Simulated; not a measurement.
**Sc2Cu2Ge4O13 — experiment and calculation at the nuclei**

**What was measured.**

“63,65Cu Nuclear Resonance Study of the Coupled Spin Dimers and Chains Compound Cu2Fe2Ge4O13”, 2013, arxiv:1301.3974 reports, for a powder: NQR line of 63Cu 34.91 MHz at 50 K. On the NQR line of 63Cu: line inhomogeneously broadened (FWHM 206 kHz); frequency includes the asymmetry factor, so it is not nu_Q itself.

Cell of run 1: a computed structure from the Materials Project (it need not be an observed phase), taken as it stands.

```
CELL_PARAMETERS angstrom
4.98142 0.00000 0.00000
0.00000 8.87220 0.00000
-1.31404 0.00000 12.36997
ATOMIC_POSITIONS crystal
Sc 0.95387 0.06178 0.62719
Sc 0.04613 0.56178 0.37281
Sc 0.04613 0.93822 0.37281
Sc 0.95387 0.43822 0.62719
Cu 0.95280 0.99771 0.87712
Cu 0.04720 0.49771 0.12288
Cu 0.04720 0.00229 0.12288
Cu 0.95280 0.50229 0.87712
Ge 0.60200 0.75000 0.51484
Ge 0.39800 0.25000 0.48516
Ge 0.39026 0.75000 0.99274
Ge 0.60974 0.25000 0.00726
Ge 0.32481 0.75000 0.75112
Ge 0.67519 0.25000 0.24888
Ge 0.49084 0.75000 0.23298
Ge 0.50916 0.25000 0.76702
O 0.80260 0.41700 0.00440
O 0.19740 0.91700 0.99560
O 0.19740 0.58300 0.99560
O 0.80260 0.08300 0.00440
O 0.29011 0.75000 0.43281
O 0.70989 0.25000 0.56719
O 0.87562 0.41535 0.25243
O 0.12438 0.91535 0.74757
O 0.12438 0.58465 0.74757
O 0.87562 0.08465 0.25243
O 0.20723 0.41705 0.49480
O 0.79277 0.91705 0.50520
O 0.79277 0.58295 0.50520
O 0.20723 0.08295 0.49480
O 0.55339 0.75000 0.87273
O 0.44661 0.25000 0.12727
O 0.21124 0.25000 0.67646
O 0.78876 0.75000 0.32354
O 0.45234 0.25000 0.34700
O 0.54766 0.75000 0.65300
O 0.36528 0.25000 0.89344
O 0.63472 0.75000 0.10656
O 0.71381 0.08734 0.75841
O 0.28619 0.58734 0.24159
O 0.28619 0.91266 0.24159
O 0.71381 0.41266 0.75841
```

Atoms are numbered from 1 in the order listed; like atoms form one site, named after its first atom.

All runs are DFT with the program (plane waves and PAW, scalar-relativistic unless spin–orbit coupling is named, Γ-centred meshes, Fermi–Dirac smearing) in this cell. Start moments of run 1 (μB): 1 on each Cu, none on the rest.

Run 1: PBE, parallel start moments, atoms as given; 420 eV, 5×3×2 k-points, smearing 0.02 eV.
Run 2: PBE, parallel start moments, atoms relaxed; 420 eV, 5×3×2 k-points, smearing 0.02 eV.
Run 3: r2SCAN, parallel start moments, at the relaxed atoms; 500 eV, 5×3×2 k-points, smearing 0.02 eV.
Run 4: PBE, antiparallel start moments, at the relaxed atoms; 420 eV, 5×3×2 k-points, smearing 0.02 eV.
Run 5: r2SCAN, antiparallel start moments, at the relaxed atoms; 500 eV, 5×3×2 k-points, smearing 0.02 eV.
Run 6: PBE+U, antiparallel start moments, at the relaxed atoms; 420 eV, 5×3×2 k-points, smearing 0.02 eV (U = 5.0 eV on Cu d).
Run 7: LDA, parallel start moments, at the relaxed atoms; 420 eV, 5×3×2 k-points, smearing 0.02 eV.

Relaxed positions (PBE, cell held):

```
CELL_PARAMETERS angstrom
4.98142 0.00000 0.00000
0.00000 8.87220 0.00000
-1.31404 0.00000 12.36997
ATOMIC_POSITIONS crystal
Sc 0.95403 0.06212 0.62691
Sc 0.04597 0.56212 0.37309
Sc 0.04597 0.93788 0.37309
Sc 0.95403 0.43788 0.62691
Cu 0.95291 0.99785 0.87687
Cu 0.04709 0.49785 0.12313
Cu 0.04709 0.00215 0.12313
Cu 0.95291 0.50215 0.87687
Ge 0.60214 0.75000 0.51503
Ge 0.39786 0.25000 0.48497
Ge 0.38881 0.75000 0.99295
Ge 0.61119 0.25000 0.00705
Ge 0.32293 0.75000 0.75112
Ge 0.67707 0.25000 0.24888
Ge 0.49017 0.75000 0.23338
Ge 0.50983 0.25000 0.76662
O 0.80422 0.41708 0.00431
O 0.19578 0.91708 0.99569
O 0.19578 0.58292 0.99569
O 0.80422 0.08292 0.00431
O 0.28962 0.75000 0.43294
O 0.71038 0.25000 0.56706
O 0.87720 0.41569 0.25275
O 0.12280 0.91569 0.74725
O 0.12280 0.58431 0.74725
O 0.87720 0.08431 0.25275
O 0.20652 0.41717 0.49454
O 0.79348 0.91717 0.50546
O 0.79348 0.58283 0.50546
O 0.20652 0.08283 0.49454
O 0.55173 0.75000 0.87271
O 0.44827 0.25000 0.12729
O 0.21125 0.25000 0.67604
O 0.78875 0.75000 0.32396
O 0.45223 0.25000 0.34664
O 0.54777 0.75000 0.65336
O 0.36623 0.25000 0.89320
O 0.63377 0.75000 0.10680
O 0.71479 0.08723 0.75805
O 0.28521 0.58723 0.24195
O 0.28521 0.91277 0.24195
O 0.71479 0.41277 0.75805
```

Antiparallel start moments (μB): 0 0 0 0 -1 1 1 -1 0 0 0 0 0 0 0 0 0 0 0 0 0 0 0 0 0 0 0 0 0 0 0 0 0 0 0 0 0 0 0 0 0 0 by atom.

63Cu: I = 3/2, Q = -220.0 mb (Pyykkö 2018). C_Q = eQV_zz/h. Zero-field lines follow from the quadrupole Hamiltonian.

Question: How well do the runs reproduce the measured values?

Answer: 

| quantity | unit | measured | run 1 | run 2 | run 3 | run 4 | run 5 | run 6 | run 7 |
| --- | --- | --- | --- | --- | --- | --- | --- | --- | --- |
| NQR line of 63Cu | MHz | 34.91 | 30.5 | 30.4 | 33.4 | 29.5 | 32.8 | 35.6 | 28.6 |

For the NQR line of 63Cu, the closest is run 6 (+2 %), the farthest run 7 (-18 %).

The cell is a computed one and can differ from the measured cell by some per cent in volume. The runs hold the atoms at rest, while the measurements include thermal motion.

The magnetic order is the one that the run reached from its start moments, not necessarily the measured one. For runs 1, 2, 3, 7: All moments are parallel here, as the start or the cell imposes; many such compounds order antiparallel, where fields and spin densities carried over to other atoms largely cancel. In runs 3, 5 the program didn't check the stability of the electronic state in full, so a lower one may lie near. In runs 1, 2, 7 the gap is small for the k-mesh or the smearing, and small gradients can still move by 0.1 × 10²¹ V/m² or more. In runs 3, 4, 5, 7 the atoms aren't at the calculated equilibrium (largest force 0.53, 0.31, 0.53, 0.62 eV/Å). The cell isn't the equilibrium one in runs 3, 5, 7 (calculated pressure -5, -5, -9 GPa), and the entry's cell may itself be off.

Cost: 7 timed runs behind this (inputs of 42 atoms) took 2 to 4.7 min of wall time each (median 3.2 min), on 4 threads of Intel Xeon Platinum 8488C (Sapphire Rapids). Launch command: `dft run input.yaml --threads 4 --pin off --max-ram 10240MiB --backend cpu --events-out ev --progress --plain --runs-dir out`. The hosts were shared, so the times are rough. The program was a development build.
